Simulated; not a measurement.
# KAlP4H4O14 — ¹⁷O NMR of the central transition

Cell: a Materials Project structure (computed, not necessarily an observed phase).

```cif
data_KAlP4H4O14
_symmetry_space_group_name_H-M 'P-1'
_symmetry_Int_Tables_number 2
_cell_length_a 4.9559
_cell_length_b 7.5583
_cell_length_c 7.8699
_cell_angle_alpha 81.682
_cell_angle_beta 83.658
_cell_angle_gamma 73.918
loop_
_atom_site_label
_atom_site_type_symbol
_atom_site_symmetry_multiplicity
_atom_site_Wyckoff_symbol
_atom_site_fract_x
_atom_site_fract_y
_atom_site_fract_z
K K 1 a 0.0000 0.0000 0.0000
Al Al 1 c 0.0000 0.5000 0.0000
H3 H 2 i 0.1276 0.7823 0.4107
H5 H 2 i 0.3138 0.9980 0.6215
P7 P 2 i 0.4194 0.6047 0.2252
P9 P 2 i 0.3131 0.2363 0.3160
O11 O 2 i 0.1658 0.1647 0.4781
O13 O 2 i 0.1617 0.2800 0.1512
O15 O 2 i 0.2398 0.6281 0.0739
O17 O 2 i 0.3790 0.4260 0.3539
O19 O 2 i 0.2725 0.4116 0.8220
O21 O 2 i 0.3075 0.7727 0.3320
O23 O 2 i 0.3902 0.9025 0.7217
```

One atom of each set is listed.

All values are calculated (DFT, r2SCAN, plane waves and PAW, scalar-relativistic, 500 eV cutoff, Γ-centred 5×3×3 k-points, Fermi–Dirac smearing 0.02 eV), not measured.

¹⁷O has I = 5/2 and Q = -25.58 mb (Pyykkö 2018); at 23.5 T its Larmor frequency is ν₀ = 135.7 MHz. Only the quadrupole interaction is simulated: positions count from each site's isotropic chemical shift, and J coupling is left out, as are shift anisotropy and dipolar coupling, which fast spinning averages.

Problem. Simulate the second-order pattern (fast magic-angle spinning, Gaussian broadening 0.2 kHz) of site O17 (2 P at 1.61–1.63 Å, angle 131°).

Solution. The calculation gives C_Q = -8.49 MHz and η = 0.40, so ν_Q = 1.27 MHz and the centre of gravity lies at -24.8 ppm (-3.36 kHz).

(offset (kHz), height): (-8.533, 0), (-8.161, 5), (-7.789, 8), (-7.417, 9), (-7.045, 9), (-6.673, 10), (-6.301, 14), (-5.929, 33), (-5.557, 38), (-5.185, 45), (-4.813, 64), (-4.441, 100), (-4.069, 73), (-3.697, 66), (-3.325, 65), (-2.953, 68), (-2.581, 79), (-2.209, 100), (-1.837, 73), (-1.465, 60), (-1.093, 53), (-0.721, 48), (-0.349, 16), (0.023, 0)

At O17 V_zz runs parallel to the line that joins its two neighbours (within 1°).

At this cell the principal stresses reach 5 GPa in size with r2SCAN, which can matter for small gradients. The largest force is 0.5 eV/Å, so the atoms aren't at the calculated equilibrium and relaxing them would move these values.

Hardware: 1 thread of Arm Neoverse V2 (aarch64; 8 cores open to the job, memory cap 2.5 GiB, no GPU), a shared host with a load of 0.9 a core. Wall time 1.7 min, CPU time 1.7 min, peak memory 1.3 GiB.
